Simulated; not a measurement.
This is a zone-centre phonon calculation by perturbation theory with a plane-wave code on a 5-atom cell of PbHfO3 (Pm-3m) from a materials database; the level of theory is PBEsol. The cell was relaxed beforehand with PBEsol.

Input file:
```yaml
crystal:
  lattice:
    - [4.1188875236, 0.0, 0.0]
    - [0.0, 4.1188875236, 0.0]
    - [0.0, 0.0, 4.1188875236]
  atoms:
    - { symbol: Hf, position: [0.5, 0.5, 0.5] }
    - { symbol: Pb, position: [0.0, 0.0, 0.0] }
    - { symbol: O, position: [0.0, 0.5, 0.5] }
    - { symbol: O, position: [0.5, 0.0, 0.5] }
    - { symbol: O, position: [0.5, 0.5, 0.0] }
kpoints:
  mp_grid: { grid: [6, 6, 6] }
hamiltonian:
  xc: pbesol
scf:
  occupations: { method: fixed }
phonons:
  method: dfpt
  dielectric: true
  qpoints: [[0, 0, 0]]
  rigid_motions: translations
```

Command: `dft run input.yaml --threads 4 --pin off --max-ram 6451MiB --backend cpu --events-out ev --progress --plain --runs-dir out`.

**Question.** What wall time did it need on 4 threads of Arm Neoverse V1, with other jobs on the host, and how much host memory at the peak?

**Answer.** About 55 s, with a peak of 1.1 GiB.

What the program printed (shortened):
```
Functional definition: PBEsol
Crystal: 5 atoms, lattice volume = 69.878 Å³
Basis set: ecut = 420 eV, 1357 PW (Γ)
Bands: 35, of which v1, the nominal top of the filled ones, is band 29 counted from 1 (28 counted from 0)
Symmetry: 48 space group operations
k-points: 80 of 216 (irreducible under 2 space group operations, time reversal used)
SCF iter   1: HF=-29040.514300 eV  Δρ=1.79e-2  dr2=1.97e-1
preconditioner: auto → Resta (q_TF=auto, 2.645 Å⁻¹)  ε∞=5.1  [insulator: Δε(μ)=2.204 eV  ℏωp=33.2 eV]
SCF iter   2: HF=-29040.468209 eV  Δρ=3.93e-3  dr2=6.39e-3
SCF iter   3: HF=-29040.466769 eV  Δρ=1.40e-3  dr2=1.30e-3
SCF iter   4: HF=-29040.466616 eV  Δρ=4.74e-4  dr2=1.38e-4
SCF iter   5: HF=-29040.466526 eV  Δρ=1.35e-4  dr2=1.16e-5
SCF iter   6: HF=-29040.466525 eV  Δρ=2.77e-5  dr2=5.57e-7
SCF iter   7: HF=-29040.466524 eV  Δρ=5.08e-6  dr2=1.39e-8
SCF iter   8: HF=-29040.466524 eV  Δρ=1.10e-6  dr2=6.55e-10
SCF iter   9: HF=-29040.466524 eV  Δρ=2.38e-7  dr2=2.53e-11
SCF iter  10: HF=-29040.466524 eV  Δρ=4.96e-8  dr2=1.69e-12
SCF 1 converged in 10 iterations: F = -29040.466524 eV  dr2 = 1.69e-12
SCF 1 converged in 5 iterations: F = -29040.453605 eV  dr2 = 5.30e-9
WARN: field response: ε∞ stands inside a basis, on 6×6×6 points; the force constants stand on the 6×6×6 k-mesh, whose period is 11.47 times the interband length at k = (0.0000, 0.0000, -0.5000), direct gap 2.374 eV, under 14 […]
SCF converged after 10 iterations
Free energy (F): -29040.466524 eV
Fermi energy:    11.501309 eV
--- Phonons (Γ-DFPT): 4 representative perturbations + reference, on 80 of 216 k-points ---
  Γ frequencies (cm⁻¹): -119.73 -119.73 -119.73 0.00 0.00 0.00 107.89 107.89 107.89 140.57 140.57 140.57 569.27 569.27 569.27
  ε∞ (high-frequency dielectric tensor):
        6.767094     0.000000     0.000000
        0.000000     6.767094     0.000000
        0.000000     0.000000     6.767094
  Born effective charges Z* (e; rows j = field, columns β = displacement):
    site 0:
         5.70766    0.00000    0.00000
         0.00000    5.70766    0.00000
         0.00000    0.00000    5.70766
    site 1:
         3.93207    0.00000    0.00000
         0.00000    3.93207    0.00000
         0.00000    0.00000    3.93207
    site 2:
        -4.65066    0.00000    0.00000
         0.00000   -2.49454    0.00000
         0.00000    0.00000   -2.49454
    site 3:
        -2.49454    0.00000    0.00000
         0.00000   -4.65066    0.00000
         0.00000    0.00000   -2.49454
    site 4:
        -2.49454    0.00000    0.00000
         0.00000   -2.49454    0.00000
         0.00000    0.00000   -4.65066
  ε∞ is read to err by 2.5e-2, Z* by 4.3e-2 e
  optical modes at Γ without the LO–TO term, one row a degenerate level:
      ω (cm⁻¹)  modes    IR ((D/Å)²/amu)
       -119.73      3            68.8134
        107.89      3             0.0000
        140.57      3            35.5471
        569.27      3            60.8425
  optical modes at Γ + LO–TO along q̂ = [1.0000, 0.0000, 0.0000]:
      ω (cm⁻¹)  modes    IR ((D/Å)²/amu)
       -119.73      2            45.8756
         76.43      1             0.4176
        107.89      3             0.0000
        140.57      2            23.6981
        331.37      1            14.4931
        569.27      2            40.5617
        679.87      1            40.1570
  optical modes at Γ + LO–TO along q̂ = [0.0000, 1.0000, 0.0000]: as above
  optical modes at Γ + LO–TO along q̂ = [0.0000, 0.0000, 1.0000]: as above
```

One optical level at Γ is imaginary (120i cm⁻¹, printed negative), so this structure is unstable at this level. By the program's warning the force constants, and with them frequencies and ε⁰, aren't converged on this mesh. ε∞: 6.77 in all directions. Born charges, averaged over directions: Hf +5.71, Pb +3.93, O -3.21 e.

Calculated for a static, non-magnetic cell.

Spin-orbit coupling is left out; in compounds of Pb, Bi, Tl or Hg it can lower a gap by up to about 1 eV, split its edges or invert the bands.
